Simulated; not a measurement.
Space group P4/mmm (No. 123). a = 4.411 Å, b = 4.411 Å, c = 5.779 Å, α = 90.00°, β = 90.00°, γ = 90.00°
```
atom site symmetry x y z
  Ba    1a     4/mmm  0.0000  0.0000  0.0000
  As    2h       4mm  0.5000  0.5000  0.7326
  Pd    2e mmm.  0.5000  0.0000  0.5000
```

Equation of state of this BaAs2Pd2 structure (not necessarily the ground state), with shape and atoms relaxed at each volume where symmetry leaves them free. It has no gap at any of these volumes. Computed with DFT PBE, scalar-relativistic, plane waves, PAW.

Settings: cutoff 420 eV, Γ-centred mesh 8×8×6 on the computed 5-atom cell, Gaussian smearing of 0.10 eV; no spin polarisation.

```csv
V (Å³/atom),E − E(largest V) (meV/atom),P (GPa)
19.786,34.69,9.72
20.461,1.43,6.22
21.135,-19.11,3.56
21.810,-28.94,1.28
22.484,-30.88,0.00
23.159,-28.45,-1.35
23.833,-19.91,-2.75
24.733,0.00,-4.32
```

Problem. Does one Birch–Murnaghan curve describe these points?

Solution. Not well: the fit leaves 0.60 meV/atom rms, which suggests a change of structure or state along the series.

Spin-orbit coupling is left out, which matters for the bands of heavy elements.

Wall-clock times with 5 atoms in the input, where recorded: PBE fixed-volume relaxation (7 runs), 35 to 47 s each; PBE cell relaxation, 65 s. They ran on 2 threads of Arm Neoverse V1. The times give a sense of scale, and aren't a controlled comparison. The hosts were shared, so the times are rough. The program was a development build.
